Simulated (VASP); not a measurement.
# CuCl in VASP: one cell, several levels of theory, part 2 of 2

VASP 6.6.1, plane waves, PAW.

### Step 3. r2SCAN at this geometry

Contents of INCAR:

```
ENCUT = 520.000000
SIGMA = 0.010000
EDIFF = 1.00e-07
ALGO = Normal
METAGGA = R2SCAN
PREC = Accurate
IBRION = -1
ISIF = 2
ISMEAR = 0
NBANDS = 16
NELM = 120
NSW = 0
LASPH = .TRUE.
LCHARG = .FALSE.
LWAVE = .FALSE.
LREAL = .FALSE.
```

Contents of KPOINTS:

```
KPOINTS created by Atomic Simulation Environment
0
Gamma
8 8 8
0 0 0
```

Contents of KPOINTS_OPT:

```
special points
6
Reciprocal
0.0000000000 0.0000000000 0.0000000000 1
0.4999999990 0.4999681967 -0.0000318023 1
0.6249920489 0.6249522960 0.2499602471 1
0.7499761490 0.3749284471 0.3749522981 1
0.4999840994 0.4999522971 0.4999681977 1
0.7499840988 0.4999363964 0.2499522976 1
```

Contents of POSCAR:

```
Cu Cl
 1.0000000000000000
     1.8942213142862894    1.0936291857079157    3.2432729896999999
    -1.8942213142862894    1.0936291857079157    3.2432729896999999
     0.0000000000000000   -2.1872583714158318    3.2432729896999999
 Cu  Cl
   1   1
Cartesian
 -0.0000000000000000 -0.0000000000000009  9.6986160704365734
  0.0000000000000000 -0.0000000000000002  2.2982507184637235
```

Command:

```sh
mpirun -np 1 vasp_std
```

Printed to the terminal (iteration lines stand in OSZICAR):

```text
POSCAR found type information on POSCAR CuCl
 POSCAR found :  2 types and       2 ions
 -----------------------------------------------------------------------------
|                                                                             |
|                                                                             |
|     You enforced a specific xc type in the INCAR file but a different       |
|     I HOPE YOU KNOW WHAT YOU ARE DOING!                                     |
|                                                                             |
 -----------------------------------------------------------------------------

 LDA part: xc-table for (None), standard interpolation
 POSCAR, INCAR and KPOINTS ok, starting setup
 FFT: planning ... GRIDC
 FFT: planning ... GRID_SOFT
 FFT: planning ... GRID
 WAVECAR not read
 entering main loop
 Start KPOINTS_OPT (optional k-point list driver)
k-point batch [1-6\6]
```

OSZICAR, cut to the lines that bear on the results:

```text
N       E                     dE             d eps       ncg     rms          rms(c)
DAV:   1     0.986907988560E+02    0.98691E+02   -0.86685E+03  2120   0.140E+03
DAV:   2    -0.125597422913E+02   -0.11125E+03   -0.10079E+03  2248   0.259E+02
DAV:   3    -0.215821195904E+02   -0.90224E+01   -0.88897E+01  2744   0.783E+01
DAV:   4    -0.217948339721E+02   -0.21271E+00   -0.21254E+00  2464   0.118E+01
DAV:   5    -0.218031875788E+02   -0.83536E-02   -0.83526E-02  2952   0.255E+00    0.598E+00
DAV:   6    -0.182649309733E+02    0.35383E+01   -0.49753E+00  2104   0.527E+01    0.434E+00
DAV:   7    -0.179546036516E+02    0.31033E+00   -0.86613E-01  2264   0.263E+01    0.229E+00
DAV:   8    -0.179644749234E+02   -0.98713E-02   -0.31798E-01  2456   0.134E+01    0.116E+00
DAV:   9    -0.179491826273E+02    0.15292E-01   -0.57875E-02  2848   0.668E+00    0.148E-01
DAV:  10    -0.179497068974E+02   -0.52427E-03   -0.31348E-03  2488   0.485E-01    0.121E-01
[... 8 lines left out ...]
   1 F= -.17949330E+02 E0= -.17949330E+02  d E =-.461885E-74
       N       E                     dE             ncg
DAV:   1     0.301442537293E+04   -0.27451E+04      200
DAV:   2     0.234873020119E+04   -0.66570E+03      208
DAV:   3     0.229417173526E+04   -0.54558E+02      248
DAV:   4     0.229298473713E+04   -0.11870E+01      240
DAV:   5     0.229294818095E+04   -0.36556E-01      272
DAV:   6     0.229294675197E+04   -0.14290E-02      248
DAV:   7     0.229294667656E+04   -0.75405E-04      288
DAV:   8     0.229294667508E+04   -0.14828E-05      200
DAV:   9     0.229294667496E+04   -0.12204E-06      232
DAV:  10     0.229294667496E+04   -0.41427E-09      168
```

OUTCAR, selected sections:

```text
k-points           NKPTS =     65   k-points in BZ     NKDIM =     65   number of bands    NBANDS=     16

   NELECT =      18.0000    total number of electrons

   dimension x,y,z NGX =    30 NGY =   30 NGZ =   30
   dimension x,y,z NGXF=    60 NGYF=   60 NGZF=   60

  energy-cutoff  :      520.00
  volume of cell :       40.31
      direct lattice vectors                 reciprocal lattice vectors
     1.894221314  1.093629186  3.243272990     0.263960708  0.152397786  0.102776835
    -1.894221314  1.093629186  3.243272990    -0.263960708  0.152397786  0.102776835
     0.000000000 -2.187258371  3.243272990     0.000000000 -0.304795572  0.102776835

 k-points in reciprocal lattice and weights: KPOINTS created by Atomic Simulation Env
   0.00000000  0.00000000  0.00000000       0.002
   0.12500000 -0.00000000  0.00000000       0.012
   0.25000000 -0.00000000  0.00000000       0.012
   0.37500000 -0.00000000  0.00000000       0.012
   0.50000000 -0.00000000  0.00000000       0.006
   0.12500000  0.12500000  0.00000000       0.012
   0.25000000  0.12500000  0.00000000       0.023
   0.37500000  0.12500000  0.00000000       0.023
[... 57 more k-points ...]

 E-fermi :   3.6757

 k-point     1 :       0.0000    0.0000    0.0000
  band No.  band energies     occupation
      1     -14.1976      2.00000
      2      -1.7483      2.00000
      3      -1.4341      2.00000
      4      -1.4341      2.00000
      5       2.1319      2.00000
      6       2.1319      2.00000
      7       3.4926      2.00000
      8       3.4926      2.00000
      9       3.5493      2.00000
     10       4.3883      0.00000
     11      10.3726      0.00000
     12      11.0069      0.00000
     13      11.0069      0.00000
     14      15.6951      0.00000
     15      15.6951      0.00000
     16      16.5300      0.00000

 k-point     2 :       0.1250   -0.0000    0.0000
  band No.  band energies     occupation
      1     -14.1366      2.00000
      2      -1.8325      2.00000
      3      -1.6463      2.00000
      4      -1.4448      2.00000
      5       2.1197      2.00000
      6       2.1285      2.00000
      7       3.1921      2.00000
      8       3.4464      2.00000
      9       3.4695      2.00000
     10       5.0042      0.00000
     11      10.4238      0.00000
     12      10.7477      0.00000
     13      11.1632      0.00000
     14      15.0146      0.00000
     15      15.1739      0.00000
     16      16.9484      0.00000

 k-point     3 :       0.2500   -0.0000    0.0000
  band No.  band energies     occupation
      1     -13.9839      2.00000
      2      -2.4190      2.00000
      3      -1.6819      2.00000
      4      -1.4736      2.00000
      5       2.1097      2.00000
      6       2.1446      2.00000
      7       2.7545      2.00000
      8       3.2753      2.00000
      9       3.3232      2.00000
     10       6.0252      0.00000
     11       9.9951      0.00000
     12      11.1086      0.00000
     13      11.2943      0.00000
     14      14.6217      0.00000
     15      15.1074      0.00000
     16      16.0343      0.00000

 k-point     4 :       0.3750   -0.0000    0.0000
  band No.  band energies     occupation
      1     -13.8228      2.00000
      2      -2.9738      2.00000
      3      -1.6695      2.00000
      4      -1.5064      2.00000
      5       2.1365      2.00000
      6       2.2032      2.00000
      7       2.4046      2.00000
      8       3.0540      2.00000
      9       3.1726      2.00000
     10       6.6139      0.00000
     11      10.2611      0.00000
     12      11.1086      0.00000
     13      11.1609      0.00000
     14      15.4562      0.00000
     15      15.6488      0.00000
     16      16.2765      0.00000

 k-point     5 :       0.5000   -0.0000    0.0000
  band No.  band energies     occupation
      1     -13.7534      2.00000
      2      -3.1895      2.00000
      3      -1.6640      2.00000
      4      -1.5211      2.00000
      5       2.1578      2.00000
      6       2.2454      2.00000
      7       2.2785      2.00000
      8       2.9465      2.00000
      9       3.0960      2.00000
     10       6.7217      0.00000
     11      10.6148      0.00000
     12      10.9818      0.00000
     13      11.1004      0.00000
     14      15.7396      0.00000
     15      16.4790      0.00000
     16      17.5460      0.00000

 k-point     6 :       0.1250    0.1250    0.0000
  band No.  band energies     occupation
      1     -14.1189      2.00000
      2      -1.9298      2.00000
      3      -1.6122      2.00000
      4      -1.4554      2.00000
      5       2.0789      2.00000
      6       2.1584      2.00000
      7       3.2427      2.00000
      8       3.3248      2.00000
      9       3.3658      2.00000
     10       5.2214      0.00000
     11      10.0428      0.00000
     12      11.0441      0.00000
     13      11.3769      0.00000
     14      14.0325      0.00000
     15      15.8412      0.00000
     16      17.8019      0.00000

 k-point     7 :       0.2500    0.1250    0.0000
  band No.  band energies     occupation
      1     -13.9988      2.00000
      2      -2.3098      2.00000
      3      -1.6930      2.00000
      4      -1.5000      2.00000
      5       2.0468      2.00000
      6       2.1795      2.00000
      7       2.8720      2.00000
      8       3.1549      2.00000
      9       3.2654      2.00000
     10       6.1183      0.00000
     11       9.6688      0.00000
     12      11.3325      0.00000
     13      11.4696      0.00000
     14      13.6278      0.00000
     15      15.7223      0.00000
     16      17.6625      0.00000

 k-point     8 :       0.3750    0.1250    0.0000
  band No.  band energies     occupation
      1     -13.8398      2.00000
      2      -2.7896      2.00000
      3      -1.7167      2.00000
      4      -1.5901      2.00000
      5       2.0757      2.00000
      6       2.2055      2.00000
      7       2.4675      2.00000
      8       2.9642      2.00000
      9       3.1299      2.00000
     10       6.9279      0.00000
     11       9.7968      0.00000
     12      10.9059      0.00000
     13      11.5956      0.00000
     14      14.5684      0.00000
     15      16.2984      0.00000
     16      16.9895      0.00000

 k-point     9 :       0.5000    0.1250   -0.0000
  band No.  band energies     occupation
      1     -13.7363      2.00000
      2      -3.0700      2.00000
      3      -1.7557      2.00000
      4      -1.6306      2.00000
      5       2.1284      2.00000
      6       2.1933      2.00000
      7       2.2979      2.00000
      8       2.8722      2.00000
      9       2.9983      2.00000
     10       7.2076      0.00000
     11       9.8884      0.00000
     12      11.1610      0.00000
     13      11.4519      0.00000
     14      15.7543      0.00000
     15      16.6377      0.00000
     16      17.3739      0.00000

 k-point    10 :      -0.3750    0.1250    0.0000
  band No.  band energies     occupation
      1     -13.7563      2.00000
      2      -3.0082      2.00000
      3      -1.7885      2.00000
      4      -1.6029      2.00000
      5       2.1183      2.00000
      6       2.2057      2.00000
      7       2.3527      2.00000
      8       2.8697      2.00000
      9       3.0609      2.00000
     10       7.1909      0.00000
     11       9.9546      0.00000
     12      10.8626      0.00000
     13      11.4015      0.00000
     14      15.3064      0.00000
     15      16.5091      0.00000
     16      17.7156      0.00000

 k-point    11 :      -0.2500    0.1250    0.0000
  band No.  band energies     occupation
      1     -13.8863      2.00000
      2      -2.6267      2.00000
      3      -1.7682      2.00000
      4      -1.5590      2.00000
      5       2.0663      2.00000
      6       2.2096      2.00000
      7       2.6310      2.00000
      8       2.9794      2.00000
      9       3.2607      2.00000
     10       6.7295      0.00000
     11       9.8309      0.00000
     12      10.7488      0.00000
     13      11.4178      0.00000
     14      14.0279      0.00000
     15      16.2439      0.00000
     16      17.1625      0.00000

 k-point    12 :      -0.1250    0.1250    0.0000
  band No.  band energies     occupation
      1     -14.0429      2.00000
      2      -2.1077      2.00000
      3      -1.7381      2.00000
      4      -1.4990      2.00000
      5       2.0759      2.00000
      6       2.1641      2.00000
      7       2.9963      2.00000
      8       3.2064      2.00000
      9       3.4291      2.00000
     10       5.7335      0.00000
     11      10.0124      0.00000
     12      11.0110      0.00000
     13      11.2038      0.00000
     14      14.0540      0.00000
     15      15.2966      0.00000
     16      17.8674      0.00000

[... the tables of k-points 13 to 65 left out ...]

  Total       -0.5040864     -0.5040864     -0.8574374      0.0000000      0.0000000      0.0000000
  in kB      -20.0345701    -20.0345701    -34.0782606      0.0000000      0.0000000      0.0000000
  external PRESSURE =     -24.7158003 kB  Pullay stress =       0.0000000 kB

 POSITION                                       TOTAL-FORCE (eV/Angst)
 -----------------------------------------------------------------------------------
      0.00000     -0.00000      9.69862         0.000000      0.000000     -0.000889
      0.00000     -0.00000      2.29825         0.000000     -0.000000      0.000889
 -----------------------------------------------------------------------------------
    total drift:                                0.000000     -0.000000     -0.005148

  FREE ENERGIE OF THE ION-ELECTRON SYSTEM (eV)
  ---------------------------------------------------
  free  energy   TOTEN  =       -17.9493298708 eV

  energy  without entropy=      -17.9493298708  energy(sigma->0) =      -17.94932987
```

Wall time 3.4 min (1 MPI rank of Intel Xeon Platinum 8488C, shared host); peak memory 0.2 GiB.

The levels at the points of KPOINTS_OPT are read from vasprun.xml.

Levels at the named points, in eV from the top of band v (v: the last filled band by count, c: the next):

| point | v−1 | v | c | c+1 |
| --- | --- | --- | --- | --- |
| Γ | -0.06 | 0.00 | 0.84 | 6.82 |
| X | -1.07 | -1.04 | 3.60 | 4.87 |
| U | -0.99 | -0.85 | 4.70 | 5.27 |
| K | -0.99 | -0.85 | 4.70 | 5.27 |
| L | -0.64 | -0.64 | 3.53 | 6.82 |
| W | -1.07 | -0.76 | 5.16 | 5.70 |

Gap with r2SCAN: 0.84 eV, direct (Γ). Pressure: -2.47 GPa; the forces vanish within 0.01 eV/Å.

### Step 4. What came out

What follows sums up all 2 parts.

| level | gap (eV) | pressure (GPa) |
| --- | --- | --- |
| PBE | 0.51 | -0.50 |
| r2SCAN | 0.84 | -2.47 |

What this shows: The gap runs from 0.51 eV (PBE) to 0.84 eV (r2SCAN). The pressure is highest with PBE (-0.5 GPa) and lowest with r2SCAN (-2.5 GPa), which orders the cells that they would relax to.
